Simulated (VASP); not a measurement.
A run of VASP 6.6.1:

INCAR

```
PREC = Accurate
ENCUT = 520
EDIFF = 1E-6
ISMEAR = 0
SIGMA = 0.1
LREAL = F
LASPH = T
NELM = 120
ALGO = Normal
ISIF = 3
LWAVE = F
LCHARG = F
GGA = PE
IBRION = 2
NSW = 90
EDIFFG = -0.01
```

The input KPOINTS:

```
regular mesh
0
Gamma
  9 9 9
```

The input POSCAR:

```
ZrS
1.0
    0.0000000000      2.6250000000      2.6250000000
    2.6250000000      0.0000000000      2.6250000000
    2.6250000000      2.6250000000      0.0000000000
Zr S
1 1
Direct
    0.0000000000      0.0000000000      0.0000000000
    0.5000000000      0.5000000000      0.5000000000
```

Potentials or basis: VASP PAW PBE potentials, release 64 (Zr_sv, S).

The run is started by

```bash
$ cat potpaw_PBE.64/Zr_sv/POTCAR potpaw_PBE.64/S/POTCAR > POTCAR
$ mpirun -np 1 vasp_std > vasp.out
```

Hardware: 1 thread of Intel(R) Xeon(R) Platinum 8488C (Sapphire Rapids) (shared host).

Task: How long does it take, and how much memory?

Result: Wall time 23 s on 1 thread of Intel(R) Xeon(R) Platinum 8488C (Sapphire Rapids), with other jobs on the host, peak memory 0.16 GiB. Counts: scf iterations 28, k points 35, ion steps 3.
